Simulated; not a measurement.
Crystal: CuPd (Skaergaardite).

```xyz
2
Lattice="2.9880 0.0000 0.0000 0.0000 2.9880 0.0000 0.0000 0.0000 2.9880" Properties=species:S:1:pos:R:3 pbc="T T T"
Pd    1.4940    1.4940    1.4940
Cu    0.0000    0.0000    0.0000
```

| Property | Result |
| --- | --- |
| Program | unnamed code |
| Task | relaxation of cell and atoms |
| Functional | PBEsol |
| Potentials or basis | built-in PAW |
| Cutoff | 420 eV (not typed: the program's choice for these potentials) |
| k mesh | 9 × 9 × 9 |
| Occupations | fermi-dirac, width 0.05 eV |
| Spin | no spin polarisation |

At the start: volume 13.34 Å³/atom.

Task: How do energy, volume and symmetry change on relaxing?

Result: It ends after 3 steps and the volume is 12.99 Å³/atom (-2.6 %); space group Pm-3m (No. 221, to 0.05 Å).

The path:
| step | energy change (eV) | largest force (eV/Å) | volume (Å³) |
| --- | --- | --- | --- |
| 1 | 0.0000 | 0.0000 | 26.68 |
| 2 | -0.0104 | 0.0000 | 25.98 |
| 3 | -0.0100 | 0.0000 | 25.98 |

Final structure:
```yaml
crystal:
  lattice:
    - [2.96172, 0.00000, 0.00000]
    - [0.00000, 2.96172, 0.00000]
    - [0.00000, 0.00000, 2.96172]
  atoms:
    - { symbol: Pd, position: [0.50000, 0.50000, 0.50000] }
    - { symbol: Cu, position: [0.00000, 0.00000, 0.00000] }
```

Caveat: the plane-wave basis is chosen anew once the cell has moved, so the energies of steps on either side of that aren't comparable; the PAW data sets come from PBE, with cores solved anew for the run's functional, which leaves a small shift of forces and pressure.

The PBEsol cell relaxation behind this (2 atoms in its input) took 2.1 s on 2 threads of Intel Xeon 6975P-C (Granite Rapids), with a peak memory of 0.34 GiB. Launch command: `dft run input.yaml --threads 2 --pin off --max-ram 5632MiB --backend cpu --events-out ev --progress --plain --runs-dir out`. The host was shared with other jobs. The program was a development build.
